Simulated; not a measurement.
# SnTe: a listed cell, distorted in several ways

Aim: see how energy, forces, stress and gap of SnTe answer to moves of single atoms, further strains and shifts, distortions that keep the symmetry, other functionals. Nothing is relaxed unless a step says so.

Method: DFT PBE, scalar-relativistic, plane waves, PAW.

2 further runs of the same task are left out: 1 that didn't finish, 1 set aside as unsound or not needed.

## Step 1: The starting structure

The structure is cubic, space group Fm-3m (No. 225). The conventional cell has a = 6.313 Å, b = 6.313 Å, c = 6.313 Å, α = 90.00°, β = 90.00°, γ = 90.00°. Sn (site symmetry m-3m) is surrounded by 6 Te at 3.16 Å. Around Te (site symmetry m-3m) lie 6 Sn at 3.16 Å.

Structure file:

```
Sn Te
1.0
     0.00000    3.15650    3.15650
     3.15650    0.00000    3.15650
     3.15650    3.15650    0.00000
Sn Te
1 1
Direct
  0.00000 0.00000 0.00000
  0.50000 0.50000 0.50000
```

The structure comes from the Crystallography Open Database.

## Step 2: A change within the space group

Against the listed cell: strain xx, yy, zz, yz, xz, xy = -0.5, -0.5, -0.5, +0.0, +0.0, +0.0 %.

The input, input.yaml:

```yaml
crystal:
  lattice:
    - [0.0, 3.13913925, 3.13913925]
    - [3.13913925, 0.0, 3.13913925]
    - [3.13913925, 3.13913925, 0.0]
  atoms:
    - { symbol: Sn, position: [0.0, 0.0, 0.0] }
    - { symbol: Te, position: [0.5, 0.5, 0.5] }
basis:
  ecutwfc: 420
kpoints:
  mp_grid: { grid: [10, 10, 10] }
hamiltonian:
  xc: pbe
scf:
  occupations: { method: gaussian, width: 0.05 }
output:
  forces: true
  stress: true
  eigenvalues: true
```

On the command line:

```sh
dft run input.yaml --threads 1 --pin off --max-ram 1331MiB --backend cpu --events-out ev --progress --plain --runs-dir out
```

Output, cut to the lines that bear on the results:

```text
Warning: RAYON_NUM_THREADS=1 ignored (pool sized by the plan → 1); use --threads N
[...]
Pseudopotentials: kind: paw
Pseudopotential: Sn, paw, valence charge 14, recommended cutoff 420 eV (normal), Sn.paw
Pseudopotential: Te, paw, valence charge 16, recommended cutoff 420 eV (normal), Te.paw
Functional definition: PBE
[...]
Crystal: 2 atoms, lattice volume = 61.867 Å³
Basis set: ecut = 420 eV, 1243 PW (Γ), exchange–correlation on 60×60×60 points (8 copies of the dense FFT grid, shifted against one another)
Bands: 19, of which v1, the nominal top of the filled ones, is band 15 counted from 1 (14 counted from 0)
Symmetry: 48 space group operations
Space group: Fm-3m (ITA 225), of the structure as read, at distance tolerance 4.0e-5 Å
k-points: 47 of 1000
[...]
SCF iter   1: F=—  HF=-13004.714345 eV  |F-HF|=—  |Δ(HF+E_count)|=         —  Δρ=6.35e-4  dr2=2.58e-4  ethr=1.77e-3  ⟨swp⟩=6.2  Hψ=4686  notcnv=0
[...]
SCF iter   6: F=-13004.712918 eV  HF=-13004.712918 eV  |F-HF|=9.57e-10  |Δ(HF+E_count)|=   7.54e-8  Δρ=1.38e-6  dr2=1.06e-9  ethr=3.33e-10  ⟨swp⟩=6.0  Hψ=4080  notcnv=0
[...]
SCF converged after 6 iterations
Free energy (F): -13004.712918 eV
[...]
E sigma→0 (E₀):  -13004.712897 eV
Entropy (-TS):   -0.000043 eV (-0.021 meV/atom)
Fermi energy:    9.931418 eV
[...]
--- Forces (eV/Å), atoms counted from 1 ---
  atom   1  Sn    -0.00000000    -0.00000000    -0.00000000
  atom   2  Te     0.00000000    -0.00000000    -0.00000000
[...]
--- Stress (GPa, compression-positive) ---
        2.864296       0.000000       0.000000
        0.000000       2.864296      -0.000000
        0.000000       0.000000       2.864296
  P = ⅓ Tr σ = 2.8643 GPa (28.643 kbar)
--- Band table (eV; the first three rows and the last of 47) ---
  k-point 0: bands = ["-27.2426", "-27.2426", "-27.2385", "-27.2385", "-27.2385", "-12.0516", "-12.0516", "-12.0464", "-12.0464", "-12.0464", "-3.0305", "5.2259", "7.6841", "7.6841", "7.6841", "13.2363", "13.2363", "13.2363", "14.6136"]
[...]
```

It took 6.5 s on 1 thread of an x86-64 CPU, shared host; peak memory 0.38 GiB.

## Step 3: A distortion that keeps the symmetry

Against the listed cell: strain xx, yy, zz, yz, xz, xy = -3.4, -3.4, -3.4, +0.0, +0.0, +0.0 %.

input.yaml, as its differences from that of step 2:

```diff
@@ -2,5 +2,5 @@
   lattice:
-    - [0.0, 3.13913925, 3.13913925]
-    - [3.13913925, 0.0, 3.13913925]
-    - [3.13913925, 3.13913925, 0.0]
+    - [0.0, 3.050410035, 3.050410035]
+    - [3.050410035, 0.0, 3.050410035]
+    - [3.050410035, 3.050410035, 0.0]
   atoms:
```

On the command line:

```sh
dft run input.yaml --threads 1 --pin off --max-ram 1331MiB --backend cpu --events-out ev --progress --plain --runs-dir out
```

Output, cut to the lines that bear on the results:

```text
Warning: RAYON_NUM_THREADS=1 ignored (pool sized by the plan → 1); use --threads N
[...]
Pseudopotentials: kind: paw
Pseudopotential: Sn, paw, valence charge 14, recommended cutoff 420 eV (normal), Sn.paw
Pseudopotential: Te, paw, valence charge 16, recommended cutoff 420 eV (normal), Te.paw
Functional definition: PBE
[...]
Crystal: 2 atoms, lattice volume = 56.768 Å³
Basis set: ecut = 420 eV, 1067 PW (Γ), exchange–correlation on 60×60×60 points (8 copies of the dense FFT grid, shifted against one another)
Bands: 19, of which v1, the nominal top of the filled ones, is band 15 counted from 1 (14 counted from 0)
Symmetry: 48 space group operations
Space group: Fm-3m (ITA 225), of the structure as read, at distance tolerance 3.8e-5 Å
k-points: 47 of 1000
[...]
SCF iter   1: F=—  HF=-13004.542387 eV  |F-HF|=—  |Δ(HF+E_count)|=         —  Δρ=8.74e-4  dr2=5.13e-4  ethr=1.77e-3  ⟨swp⟩=6.1  Hψ=4677  notcnv=0
[...]
SCF iter   6: F=-13004.541132 eV  HF=-13004.541132 eV  |F-HF|=1.41e-8  |Δ(HF+E_count)|=   2.11e-7  Δρ=4.67e-6  dr2=1.00e-8  ethr=3.33e-10  ⟨swp⟩=6.1  Hψ=4437  notcnv=0
[...]
SCF converged after 6 iterations
Free energy (F): -13004.541132 eV
[...]
E sigma→0 (E₀):  -13004.541132 eV
Entropy (-TS):   -0.000000 eV (-0.000 meV/atom)
Fermi energy:    11.315577 eV
[...]
--- Forces (eV/Å), atoms counted from 1 ---
  atom   1  Sn    -0.00000000     0.00000000    -0.00000000
  atom   2  Te     0.00000000    -0.00000000    -0.00000000
[...]
--- Stress (GPa, compression-positive) ---
        8.324321      -0.000000      -0.000000
        0.000000       8.324321       0.000000
       -0.000000      -0.000000       8.324321
  P = ⅓ Tr σ = 8.3243 GPa (83.243 kbar)
--- Band table (eV; the first three rows and the last of 47) ---
  k-point 0: bands = ["-26.1200", "-26.1200", "-26.1138", "-26.1138", "-26.1138", "-10.7292", "-10.7292", "-10.7189", "-10.7189", "-10.7189", "-2.3340", "6.9856", "8.8232", "8.8232", "8.8232", "14.7992", "14.7992", "14.7992", "15.8337"]
[...]
```

Run time: 6.6 s. Hardware: 1 thread of an x86-64 CPU, shared host; peak memory 0.37 GiB.

## Step 4: One atom moved

Against the listed cell: atom 2 (Te) moved by 0.04 Å.

The input, input.yaml:

```yaml
crystal:
  lattice:
    - [0.0, 3.1565, 3.1565]
    - [3.1565, 0.0, 3.1565]
    - [3.1565, 3.1565, 0.0]
  atoms:
    - { symbol: Sn, position: [0.0, 0.0, 0.0] }
    - { symbol: Te, position: [0.5016949153, 0.4924568351, 0.4949754475] }
basis:
  ecutwfc: 420
kpoints:
  mp_grid: { grid: [10, 10, 10] }
hamiltonian:
  xc: pbe
scf:
  occupations: { method: gaussian, width: 0.05 }
output:
  forces: true
  stress: true
  eigenvalues: true
```

On the command line:

```sh
dft run input.yaml --threads 1 --pin off --max-ram 1331MiB --backend cpu --events-out ev --progress --plain --runs-dir out
```

Output:

```text
Warning: RAYON_NUM_THREADS=1 ignored (pool sized by the plan → 1); use --threads N
Engine: dft, x86_64-unknown-linux-gnu
Pseudopotentials: kind: paw
Pseudopotential: Sn, paw, valence charge 14, recommended cutoff 420 eV (normal), Sn.paw
Pseudopotential: Te, paw, valence charge 16, recommended cutoff 420 eV (normal), Te.paw
Functional definition: PBE
  parameter kappa = 0.804
  parameter beta = 0.06672455060314922
  exchange = pbe_x(kappa = kappa, mu = beta*pi^2/3)
  correlation = pbe_c(beta = beta)
Crystal: 2 atoms, lattice volume = 62.900 Å³
Basis set: ecut = 420 eV, 1243 PW (Γ), exchange–correlation on 60×60×60 points (8 copies of the dense FFT grid, shifted against one another)
Bands: 19, of which v1, the nominal top of the filled ones, is band 15 counted from 1 (14 counted from 0)
Symmetry: 1 space group operations
Space group: P1 (ITA 1), of the structure as read, at distance tolerance 4.0e-5 Å
k-points: 504 of 1000 (time reversal used)
Non-local potential: Sn, projectors of the file, l = 0: 2, l = 1: 2, l = 2: 2, l = 3: 2
Non-local potential: Te, projectors of the file, l = 0: 2, l = 1: 2, l = 2: 2, l = 3: 2
PAW form: soft (Blöchl's): semilocal exchange-correlation on the pseudo side does not see the compensation charge
PAW one-centre angular grid: Sn, 590 points (default); XC on 64 Gauss nodes
PAW one-centre angular grid: Te, 590 points (default); XC on 64 Gauss nodes
Initial density: superposition of atomic densities (neutral atoms: chi_scale 0, normalization atom), corrected by the library's trained network
Initial wavefunctions: pseudopotential atomic-orbital guess
Functional: x = pbe(κ = 0.804, μ = 0.2195149727645171), c = pbe(β = 0.06672455060314922)
SCF iter   1: F=—  HF=-13004.729989 eV  |F-HF|=—  |Δ(HF+E_count)|=         —  Δρ=6.12e-4  dr2=2.11e-4  ethr=1.77e-3  ⟨swp⟩=6.2  Hψ=50303  notcnv=0
preconditioner: auto → none  [insulator: Δε(μ)=0.077 eV  Ē_g=8.645 eV  σ=0.050 eV  W_gap=0.73  n_scr=14 (ndim 8)  ℏωp=14.8 eV  f_vac=0.009  D(μ)=0.05/eV (n_scr^D=0)  ε∞_Penn≈3.9]
SCF iter   2: F=—  HF=-13004.728481 eV  |F-HF|=—  |Δ(HF+E_count)|=   1.51e-3  Δρ=4.09e-4  dr2=7.63e-5  ethr=7.04e-7  ⟨swp⟩=3.3  Hψ=24799  notcnv=0
SCF iter   3: F=—  HF=-13004.728495 eV  |F-HF|=—  |Δ(HF+E_count)|=   1.40e-5  Δρ=1.63e-4  dr2=1.13e-5  ethr=2.54e-7  ⟨swp⟩=2.0  Hψ=14628  notcnv=0
SCF iter   4: F=—  HF=-13004.728513 eV  |F-HF|=—  |Δ(HF+E_count)|=   1.84e-5  Δρ=4.93e-5  dr2=1.42e-6  ethr=3.77e-8  ⟨swp⟩=2.3  Hψ=15808  notcnv=0
SCF iter   5: F=—  HF=-13004.728514 eV  |F-HF|=—  |Δ(HF+E_count)|=   9.39e-7  Δρ=2.63e-5  dr2=4.28e-7  ethr=4.73e-9  ⟨swp⟩=2.0  Hψ=12096  notcnv=0
```

Wall time 96 s (1 thread of an x86-64 CPU, shared host).

Time ran out before the run ended; nothing from it is used below.

## Step 5: A change within the space group

The change: strain xx, yy, zz, yz, xz, xy = -0.4, -0.4, -0.4, +0.0, +0.0, +0.0 %.

The input, input.yaml:

```yaml
crystal:
  lattice:
    - [0.0, 3.14526286, 3.14526286]
    - [3.14526286, 0.0, 3.14526286]
    - [3.14526286, 3.14526286, 0.0]
  atoms:
    - { symbol: Sn, position: [0.0, 0.0, 0.0] }
    - { symbol: Te, position: [0.5, 0.5, 0.5] }
basis:
  ecutwfc: 420
kpoints:
  mp_grid: { grid: [10, 10, 10] }
hamiltonian:
  xc: pbe
scf:
  occupations: { method: gaussian, width: 0.05 }
output:
  forces: true
  stress: true
  eigenvalues: true
```

On the command line:

```sh
dft run input.yaml --threads 1 --pin off --max-ram 1331MiB --backend cpu --events-out ev --progress --plain --runs-dir out
```

Output, cut to the lines that bear on the results:

```text
Warning: RAYON_NUM_THREADS=1 ignored (pool sized by the plan → 1); use --threads N
[...]
Pseudopotentials: kind: paw
Pseudopotential: Sn, paw, valence charge 14, recommended cutoff 420 eV (normal), Sn.paw
Pseudopotential: Te, paw, valence charge 16, recommended cutoff 420 eV (normal), Te.paw
Functional definition: PBE
[...]
Crystal: 2 atoms, lattice volume = 62.230 Å³
Basis set: ecut = 420 eV, 1243 PW (Γ), exchange–correlation on 60×60×60 points (8 copies of the dense FFT grid, shifted against one another)
Bands: 19, of which v1, the nominal top of the filled ones, is band 15 counted from 1 (14 counted from 0)
Symmetry: 48 space group operations
Space group: Fm-3m (ITA 225), of the structure as read, at distance tolerance 4.0e-5 Å
k-points: 47 of 1000
[...]
SCF iter   1: F=—  HF=-13004.720484 eV  |F-HF|=—  |Δ(HF+E_count)|=         —  Δρ=6.23e-4  dr2=2.45e-4  ethr=1.77e-3  ⟨swp⟩=6.2  Hψ=4667  notcnv=0
[...]
SCF iter   6: F=-13004.719048 eV  HF=-13004.719048 eV  |F-HF|=6.57e-10  |Δ(HF+E_count)|=   1.51e-7  Δρ=1.42e-6  dr2=8.20e-10  ethr=3.33e-10  ⟨swp⟩=6.0  Hψ=4249  notcnv=0
[...]
SCF converged after 6 iterations
Free energy (F): -13004.719048 eV
[...]
E sigma→0 (E₀):  -13004.719015 eV
Entropy (-TS):   -0.000066 eV (-0.033 meV/atom)
Fermi energy:    9.836461 eV
[...]
--- Forces (eV/Å), atoms counted from 1 ---
  atom   1  Sn    -0.00000000    -0.00000000    -0.00000000
  atom   2  Te     0.00000000    -0.00000000    -0.00000000
[...]
--- Stress (GPa, compression-positive) ---
        2.559527      -0.000000      -0.000000
        0.000000       2.559527       0.000000
       -0.000000       0.000000       2.559527
  P = ⅓ Tr σ = 2.5595 GPa (25.595 kbar)
--- Band table (eV; the first three rows and the last of 47) ---
  k-point 0: bands = ["-27.3156", "-27.3156", "-27.3116", "-27.3116", "-27.3116", "-12.1388", "-12.1388", "-12.1340", "-12.1340", "-12.1340", "-3.0763", "5.1124", "7.6104", "7.6104", "7.6104", "13.1339", "13.1339", "13.1339", "14.5344"]
[...]
```

Run time: 7.2 s. Hardware: 1 thread of an x86-64 CPU, shared host; peak memory 0.38 GiB.

## Step 6: Functional and cell changed: PBEsol

What differs from the listed cell: strain xx, yy, zz, yz, xz, xy = -3.9, -3.9, -3.9, +0.0, +0.0, +0.0 %.

input.yaml, as its differences from that of step 5:

```diff
@@ -2,5 +2,5 @@
   lattice:
-    - [0.0, 3.14526286, 3.14526286]
-    - [3.14526286, 0.0, 3.14526286]
-    - [3.14526286, 3.14526286, 0.0]
+    - [0.0, 3.03415406, 3.03415406]
+    - [3.03415406, 0.0, 3.03415406]
+    - [3.03415406, 3.03415406, 0.0]
   atoms:
@@ -13,3 +13,3 @@
 hamiltonian:
-  xc: pbe
+  xc: pbesol
 scf:
```

On the command line:

```sh
dft run input.yaml --threads 1 --pin off --max-ram 1331MiB --backend cpu --events-out ev --progress --plain --runs-dir out
```

Output, cut to the lines that bear on the results:

```text
Warning: RAYON_NUM_THREADS=1 ignored (pool sized by the plan → 1); use --threads N
[...]
Pseudopotentials: kind: paw
Pseudopotential: Sn, paw, valence charge 14, recommended cutoff 420 eV (normal), Sn.paw
Pseudopotential: Te, paw, valence charge 16, recommended cutoff 420 eV (normal), Te.paw
Functional definition: PBEsol
[...]
Crystal: 2 atoms, lattice volume = 55.865 Å³
Basis set: ecut = 420 eV, 1067 PW (Γ), exchange–correlation on 60×60×60 points (8 copies of the dense FFT grid, shifted against one another)
Bands: 19, of which v1, the nominal top of the filled ones, is band 15 counted from 1 (14 counted from 0)
Symmetry: 48 space group operations
Space group: Fm-3m (ITA 225), of the structure as read, at distance tolerance 3.8e-5 Å
k-points: 47 of 1000
[...]
SCF iter   1: F=—  HF=-12851.737497 eV  |F-HF|=—  |Δ(HF+E_count)|=         —  Δρ=2.28e-3  dr2=1.67e-3  ethr=1.77e-3  ⟨swp⟩=6.1  Hψ=4675  notcnv=0
[...]
SCF iter   6: F=-12851.734970 eV  HF=-12851.734970 eV  |F-HF|=7.63e-9  |Δ(HF+E_count)|=   2.19e-9  Δρ=3.52e-6  dr2=4.90e-9  ethr=1.11e-10  ⟨swp⟩=2.8  Hψ=3127  notcnv=0
[...]
SCF converged after 6 iterations
Free energy (F): -12851.734970 eV
[...]
E sigma→0 (E₀):  -12851.734970 eV
Entropy (-TS):   -0.000000 eV (-0.000 meV/atom)
Fermi energy:    11.364805 eV
[...]
--- Forces (eV/Å), atoms counted from 1 ---
  atom   1  Sn    -0.00000000     0.00000000    -0.00000000
  atom   2  Te     0.00000000    -0.00000000     0.00000000
[...]
--- Stress (GPa, compression-positive) ---
        6.406325      -0.000000      -0.000000
        0.000000       6.406325       0.000000
        0.000000      -0.000000       6.406325
  P = ⅓ Tr σ = 6.4063 GPa (64.063 kbar)
--- Band table (eV; the first three rows and the last of 47) ---
  k-point 0: bands = ["-25.9936", "-25.9936", "-25.9861", "-25.9861", "-25.9861", "-10.5412", "-10.5412", "-10.5277", "-10.5277", "-10.5277", "-2.3774", "7.1260", "8.8991", "8.8991", "8.8991", "14.9193", "14.9193", "14.9193", "15.8853"]
[...]
```

Wall time 6.5 s (1 thread of an x86-64 CPU, shared host); peak memory 0.37 GiB.

## Step 7: Summary of results

| step | case | energy (meV/atom) | pressure (GPa) | largest force (eV/Å) | gap on the mesh (eV) |
| --- | --- | --- | --- | --- | --- |
| 2 | a change within the space group | +0.0 | 2.9 | 0.00 | 0.13 |
| 3 | a distortion that keeps the symmetry | +85.9 | 8.3 | 0.00 | 0.26 |
| 4 | one atom moved | timeout |  |  |  |
| 5 | a change within the space group | -3.1 | 2.6 | 0.00 | 0.11 |
| 6 | functional and cell changed: PBEsol | n/a | 6.4 | 0.00 | 0.29 |

Energies are counted from step 2, with the smearing taken to zero. Other atoms or functionals have another zero of energy (n/a). 

What this shows: Among the distorted cells of the listed formula and level the gap runs from 0.11 eV to 0.26 eV. Spin-orbit coupling is left out, which matters for the bands of Te.
